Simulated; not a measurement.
## What a change of settings does to a run on NbB2

The cell is the one relaxed in the Materials Project (mp-450), not relaxed further here; entries there can be hypothetical.

First run: DFT, PBE, PAW with the program's default frozen-core files, scalar-relativistic.

Command: `dft run input.yaml --threads 1 --pin off --max-ram 4096MiB --backend cpu --events-out ev --progress --plain --runs-dir out` The run took about 26 s on 1 thread of a shared machine.

```yaml
crystal:
  lattice:
    - [3.1110939549, 0.0, 0.0]
    - [-1.5555469774, 2.6942863985, 0.0]
    - [0.0, 0.0, 3.34520631]
  atoms:
    - { symbol: Nb, position: [0.0, 0.0, 0.0] }
    - { symbol: B, position: [0.3333333333, 0.6666666667, 0.5] }
    - { symbol: B, position: [0.6666666667, 0.3333333333, 0.5] }
kpoints:
  mp_grid: { grid: [12, 12, 10] }
  band_path:
    path:
      - [0.0, 0.0, 0.0]
      - [0.5, 0.0, 0.0]
      - [0.3333333333, 0.3333333333, 0.0]
      - [0.0, 0.0, 0.0]
      - [0.0, 0.0, 0.5]
      - [0.5, 0.0, 0.5]
      - [0.3333333333, 0.3333333333, 0.5]
      - [0.0, 0.0, 0.5]
      - [0.5, 0.0, 0.5]
    npoints: 14
scf:
  occupations: { method: fermi_dirac, width: 0.05 }
hamiltonian:
  xc: pbe
  pseudopotentials: { kind: paw }
output:
  forces: true
  stress: true
  eigenvalues: true
  efg: { contact_densities: true }
  populations: true
  bader: true
  dos: { projected: true, de: 0.2, e_range: [-14, 8] }
  write_density: true
  write_potential: true
  elf: true
  volumetric_format: npy
```

Result: converged; pressure -1.87 GPa; 6 SCF iterations.

Spin polarisation is left out, and whether a magnetic state lies lower isn't shown here.

The input is then changed:

```diff
@@ -8,4 +8,5 @@
     - { symbol: B, position: [0.3333333333, 0.6666666667, 0.5] }
     - { symbol: B, position: [0.6666666667, 0.3333333333, 0.5] }
+  symmetry: { detect: false }
 kpoints:
   mp_grid: { grid: [12, 12, 10] }
@@ -24,4 +25,5 @@
 scf:
   occupations: { method: fermi_dirac, width: 0.05 }
+  mixing: { preconditioner: none }
 hamiltonian:
   xc: pbe
@@ -33,9 +35,3 @@
   efg: { contact_densities: true }
   populations: true
-  bader: true
-  dos: { projected: true, de: 0.2, e_range: [-14, 8] }
-  write_density: true
-  write_potential: true
-  elf: true
-  volumetric_format: npy
```

**Question.** What does the second run give?

**Answer.** It converged; pressure -1.87 GPa; 6 SCF iterations.
